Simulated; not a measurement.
**AlRh under changes of volume**

One of the cells (13.196 Å³/atom); the others are scaled copies at fixed shape and fractional positions:

```xyz
2
Lattice="2.9773 0.0000 0.0000 0.0000 2.9773 0.0000 0.0000 0.0000 2.9773" Properties=species:S:1:pos:R:3 pbc="T T T"
Rh    1.4887    1.4887    1.4887
Al    0.0000    0.0000    0.0000
```

The cell comes from a database or a generator and needn't be the stable form of this composition.

| Quantity | Value |
| --- | --- |
| Program | unnamed code |
| Functional | r2SCAN |
| Potentials or basis | built-in PAW |
| Cutoff | 500 eV (not typed: the program's choice for these potentials) |
| k mesh | 9 × 9 × 9 |
| Occupations | fermi-dirac, width 0.05 eV |
| Spin | no spin polarisation |

```csv
volume (Å³/atom),energy over the lowest point (meV/atom),pressure (GPa)
12.404,?,?
12.668,15.12,9.6
12.932,3.61,4.5
13.196,0.00,0.0
13.460,3.47,-4.1
13.724,13.29,-7.7
13.988,28.78,-11.0
```

**Question.** What does the run at 12.404 Å³/atom give?

**Answer.** Energy over the lowest point 35.46 meV/atom; pressure 15.2 GPa.

Worked out: A Birch-Murnaghan fit of order 3 (a polynomial in V^(-2/3)) to the other rows has its minimum at 13.19 Å³/atom with B0 = V·E''(V) = 215 GPa and B' = 4.5. It gives 35.47 meV/atom at 12.404 Å³/atom, against the run's 35.46, and -dE/dV = 15.2 GPa, against 15.2.

Energies are extrapolated to zero smearing.

Caveats: the PAW data sets come from PBE, with cores solved anew for the run's functional, which leaves a small shift of forces and pressure.

Timing: 7 timed runs behind this (r2SCAN single point; inputs of 2 atoms) needed 2.4 to 3.2 s of wall time each (median 2.9 s), on one thread of Intel Xeon at 2.3 GHz. Launch command: `dft run input.yaml --threads 1 --pin off --max-ram 3584MiB --backend cpu --events-out ev --progress --plain --runs-dir out`. The hosts were shared with other jobs. The program was a development build.
